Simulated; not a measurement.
## NMR crystallography of TaNO: given against relaxed positions

Start: a COD entry.

```cif
data_TaNO
_symmetry_space_group_name_H-M 'P2_1/c'
_symmetry_Int_Tables_number 14
_cell_length_a 4.9680
_cell_length_b 5.0370
_cell_length_c 5.1850
_cell_angle_alpha 90.000
_cell_angle_beta 99.560
_cell_angle_gamma 90.000
loop_
_atom_site_label
_atom_site_type_symbol
_atom_site_symmetry_multiplicity
_atom_site_Wyckoff_symbol
_atom_site_fract_x
_atom_site_fract_y
_atom_site_fract_z
Ta Ta 4 e 0.2921 0.0440 0.2150
N N 4 e 0.4425 0.7529 0.4819
O O 4 e 0.0650 0.3331 0.3439
```

One atom of each set is listed.

Computed with an electronic-structure code: DFT, PBE, plane waves and PAW (field gradients read without the response of the frozen cores, which leaves them typically 4 to 6 % off), scalar-relativistic, 420 eV cutoff, Γ-centred 4×4×4 k-points, Fermi–Dirac smearing 0.02 eV.

The largest force at the start is 0.51 eV/Å. Relaxing the ions at fixed cell moves them by 0.034 Å at most (atom 10, O) and 0.024 Å rms. End positions:

Ta (0.2941, 0.0455, 0.2160)
N (0.4417, 0.7562, 0.4806)
O (0.0627, 0.3269, 0.3454)

```csv
site,moved (Å),first shell before,first shell after,V_zz before (10²¹ V/m²),η before
Ta,0.013,"3 O at 2.02–2.15 Å, 4 N at 2.07–2.14 Å","3 O at 2.01–2.17 Å, 4 N at 2.05–2.15 Å",-13.90,0.50
N,0.018,4 Ta at 2.07–2.14 Å,4 Ta at 2.05–2.15 Å,1.12,0.46
O,0.034,3 Ta at 2.02–2.15 Å,3 Ta at 2.01–2.17 Å,-2.93,0.78
```

Q: How do the gradients change?

A: 

```json
{"site": "Ta", "V_zz after": "-12.95", "η after": "0.62", "change of V_zz": "+0.95"}
{"site": "N", "V_zz after": "1.12", "η after": "0.56", "change of V_zz": "0.00"}
{"site": "O", "V_zz after": "-2.98", "η after": "0.84", "change of V_zz": "-0.05"}
```

The largest change of V_zz is on Ta, from -13.90 to -12.95. In per cent, |V_zz| changes by -7 on Ta, +1 on N, +2 on O (all sites that start above 0.5).

At this cell the PBE pressure is 5 GPa, so with PBE the cell would grow if it were relaxed. Without spin–orbit coupling the gradients at and beside Ta can be off by some per cent, at some sites by more.

Timing: of two timed runs behind this (inputs of 12 atoms), the shorter took 9.9 s of wall time and the longer 31 s, on one thread of AMD EPYC 9R14 (Zen 4). Launch command: `dft run input.yaml --threads 1 --pin off --max-ram 3072MiB --backend cpu --events-out ev --progress --plain --runs-dir out`. The hosts were shared, so the times are rough. The program was a development build.
